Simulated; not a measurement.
Runs of the program on Mn3Si. It takes space group Fm-3m (No. 225, cubic). The conventional cell has a = 5.722 Å, b = 5.722 Å, c = 5.722 Å, α = 90.00°, β = 90.00°, γ = 90.00°. Mn (site symmetry -43m) has 4 Mn at 2.48 Å and 4 Si at 2.48 Å as nearest neighbours. Mn (site symmetry m-3m) has 8 Mn at 2.48 Å as nearest neighbours. Around Si (site symmetry m-3m) lie 8 Mn at 2.48 Å.

| task | level | cell | k mesh | points for each segment of the path | mesh quality | gap on the mesh (eV) | moment (μB) |
| --- | --- | --- | --- | --- | --- | --- | --- |
| relaxation of cell and atoms | PBEsol | relaxed | 8 × 8 × 8 | - | not flagged | none | 1.08 |
| single point | PBEsol0 | as given | 4 × 4 × 4 | - | coarse | none | (b) |
| single point | PBE0 | as given | 4 × 4 × 4 | - | coarse | none | 3.00 |
| band structure | HSEsol | as given | 4 × 4 × 4 | 4 | coarse | none | 7.16 |
| band structure | HSE03 | as given | 4 × 4 × 4 | 4 | coarse | none | (a) |

Alike in all rows: potentials or basis built-in PAW; spin collinear, ferromagnetic start; cutoff (eV) 420; smearing fermi-dirac 0.05 eV.

Q: Estimate the missing entries.

A: (a) 7.09; (b) 2.81.

Caveats: some runs use coarse meshes; the magnetic or orbital state may not be the lowest (some runs); the plane-wave basis is chosen anew once the cell has moved, so the energies of steps on either side of that aren't comparable (some runs).

A k mesh can miss the band edges.

A gap of «none» marks a metal or a gap under the smearing width.

Not every run made on this cell is shown here.

Wall time of the runs with 4 atoms in the input: PBEsol cell relaxation, 11 s; PBEsol0 single point, 61 s; PBE0 single point, 1.8 min; HSE03 band structure, 6.9 min; HSEsol band structure, 8 min. They ran on 2 threads of various Arm Neoverse and Intel Xeon processors. This isn't a like-for-like benchmark. The hosts were shared, so the times are rough. The program was a development build.
